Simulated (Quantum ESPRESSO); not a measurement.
# InRh: zone-centre phonons under several settings

```xyz
2
Lattice="3.1960 0.0000 0.0000 0.0000 3.1960 0.0000 0.0000 0.0000 3.1960" Properties=species:S:1:pos:R:3 pbc="T T T"
In    1.5980    1.5980    1.5980
Rh    0.0000    0.0000    0.0000
```

All runs used Quantum ESPRESSO 7.5; potentials GBRV 1.5 PBEsol; k mesh 8 × 8 × 8; no spin polarisation; cutoff 612 eV; occupations cold, width 0.2 eV.

```csv
level,geometry,volume (Å³/atom),pressure (GPa),lowest optical mode without the field (cm⁻¹)
PBEsol,relaxed at 0 GPa,16.10,-0.1,181
PBEsol,relaxed at 2 GPa,15.93,1.9,186
PBEsol,relaxed at 5 GPa,15.69,4.8,192
PBEsol,relaxed at 10 GPa,15.34,9.7,203
PBEsol,relaxed at 15 GPa,?,14.6,?
```

Q: What stands in the row left open?

A: Volume 15.02 Å³/atom; lowest optical mode without the field 213 cm⁻¹.

Caveats: the mesh is thin for the phonons of a metal; the cell is more than 3 GPa from zero pressure, which shifts response properties (some runs).

For the row left open. Caveat: the mesh is thin for the phonons of a metal; the cell is more than 3 GPa from zero pressure, which shifts response properties.

Time and hardware: 5 timed runs behind this (PBEsol phonon) took 2.2 to 2.3 min of wall time each (median 2.3 min), on one thread of Intel Xeon 6975P-C (Granite Rapids). The hosts were shared with other jobs, which can slow a run.
